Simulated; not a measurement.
# Sc3Al (Pm-3m), random displacements

Method: DFT PBEsol, scalar-relativistic, plane waves, PAW. Cutoff 420 eV, Γ-centred 12×12×12 k-points, Gaussian smearing of 0.15 eV. No spin polarisation. Energies are free energies at this smearing, counted from the undisturbed cell; pressure is positive in compression.

The starting cell (relaxed at this level; it needn't be the usual structure):

```
Sc Al
1.0
     4.37479    0.00000    0.00000
     0.00000    4.37479    0.00000
     0.00000    0.00000    4.37479
Sc Al
3 1
Direct
  0.50000 0.00000 0.50000
  0.00000 0.50000 0.50000
  0.50000 0.50000 0.00000
  0.00000 0.00000 0.00000
```

The atoms are displaced (Å, in the unstrained cell):

| atom | ux | uy | uz |
| --- | --- | --- | --- |
| Sc1 | -0.062 | -0.306 | 0.123 |
| Sc2 | 0.060 | 0.237 | -0.053 |
| Sc3 | -0.260 | -0.001 | 0.004 |
| Al4 | 0.262 | 0.070 | -0.074 |

The cell is not strained.

Task: What are the energy change, the stress and the forces?

Result: ΔE = 325.3 meV/atom; stress (xx, yy, zz, yz, xz, xy; compression positive) (6.40, 4.77, 3.33, 0.02, -1.95, 2.19) GPa.
| atom | Fx (eV/Å) | Fy | Fz |
| --- | --- | --- | --- |
| Sc1 | 0.96 | 2.80 | -0.88 |
| Sc2 | -1.21 | -1.71 | 0.23 |
| Sc3 | 2.01 | -0.61 | 0.14 |
| Al4 | -1.76 | -0.48 | 0.51 |

Cost: 1 run of about 2.2 core-minutes, on Arm Neoverse V2 (shared hosts).